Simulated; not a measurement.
Crystal: EuCo2P2.

```
Eu Co P
1.0
    -1.89076    1.89076    5.43496
     1.89076   -1.89076    5.43496
     1.89076    1.89076   -5.43496
Eu Co P
1 2 2
Direct
  0.00000 0.00000 0.00000
  0.25000 0.75000 0.50000
  0.75000 0.25000 0.50000
  0.35210 0.35210 0.00000
  0.64790 0.64790 0.00000
```

The cell is a database's computed one.

Base run:

| Quantity | Value |
| --- | --- |
| Program | unnamed code |
| Functional | PBE |
| Potentials or basis | built-in PAW |
| Cutoff | 420 eV (not typed: the program's choice for these potentials) |
| k mesh | 10 × 10 × 10 |
| Occupations | fermi-dirac, width 0.05 eV |
| Spin | no spin polarisation |

Its results: band gap on the k mesh none (metal or under the smearing width); pressure -3.7 GPa; largest force 1.024 eV/Å.

Question: The run is repeated on the same cell with these changes: spin from no spin polarisation to collinear spin, antiferromagnetic start. What comes out?

Answer: Band gap on the k mesh none (metal or under the smearing width); pressure 1.3 GPa; net moment 7.82 μB per cell; site moments Eu +6.68; Co +0.47; P -0.02 μB; largest force 0.625 eV/Å.

Caveats: without U or exact exchange the f levels are misplaced, which can close gaps and shift moments and volumes; forces of over 1 eV/Å show positions far from the minimum, so gaps and moduli don't describe the material at rest (some runs); spin-orbit coupling is left out, which moves the levels of the heavy elements (some runs); the starting moments weren't kept (some runs).

Cost: of two timed runs behind this (PBE single point; inputs of 5 atoms), the shorter needed 21 s of wall time and the longer 2.9 min, on 2 threads of Arm Neoverse N1. Launch command: `dft run input.yaml --threads 2 --pin off --max-ram 5632MiB --backend cpu --events-out ev --progress --plain --runs-dir out`. The hosts were shared, and the program was a development build.
